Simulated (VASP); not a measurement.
Input of a VASP 6.6.1 run:

Contents of INCAR:

```
PREC     = Accurate       # precision mode
ENCUT    = 520            # plane-wave cutoff, eV
EDIFF    = 1E-6           # SCF threshold, eV
ISMEAR   = 0              # smearing method
SIGMA    = 0.01           # smearing width, eV
LREAL    = False          # projectors in reciprocal space
LASPH    = True           # aspherical terms in the spheres
NELM     = 100            # most SCF steps
ALGO     = Normal         # electronic algorithm
ISIF     = 2              # what is computed and relaxed
LWAVE    = False          # write WAVECAR
LCHARG   = True           # write CHGCAR
GGA      = PS             # functional
LELF     = True           # ELF
LVHAR    = True         
NBANDS   = 37             # bands
```

The input KPOINTS:

```
regular mesh
0
Gamma
  5 5 2
```

Contents of POSCAR:

```
BiBrO
1.0
    3.9160000000      0.0000000000      0.0000000000
    0.0000000000      3.9160000000      0.0000000000
    0.0000000000      0.0000000000      8.0770000000
Bi Br O
2 2 2
Direct
    0.0000000000      0.5000000000      0.1540000000
    0.5000000000      0.0000000000      0.8460000000
    0.0000000000      0.5000000000      0.6530000000
    0.5000000000      0.0000000000      0.3470000000
    0.0000000000      0.0000000000      0.0000000000
    0.5000000000      0.5000000000      0.0000000000
```

Potentials or basis: VASP PAW PBE potentials, release 64 (Bi_d, Br, O).

Command:

```sh
$ cat potpaw_PBE.64/Bi_d/POTCAR potpaw_PBE.64/Br/POTCAR potpaw_PBE.64/O/POTCAR > POTCAR
$ mpirun -np 1 vasp_std > vasp.out
```

Predict the pressure.

0.1 GPa.

What does it give for the largest force?

0.211 eV/Å.

Estimate the band gap on the k mesh.

2.07 eV, indirect (least direct gap 2.27 eV).

Stress tensor (GPa, compression positive):
```
-0.01  0.00  0.00
 0.00 -0.01  0.00
 0.00  0.00  0.30
```

Caveat: the PAW data sets were made with another functional, which shifts forces and pressure a little; spin-orbit coupling is left out, which as a rule narrows the gap of such compounds by several tenths of an eV; an odd mesh through Γ misses points on the zone boundary, where band edges often lie. PBEsol gaps usually lie below the measured ones, often by a third to a half.

Timing: the PBEsol single point behind this (6 atoms in its input) took 66 s of wall time on one MPI rank of Intel Xeon Platinum 8375C (Ice Lake). The host was shared, so the time is rough.
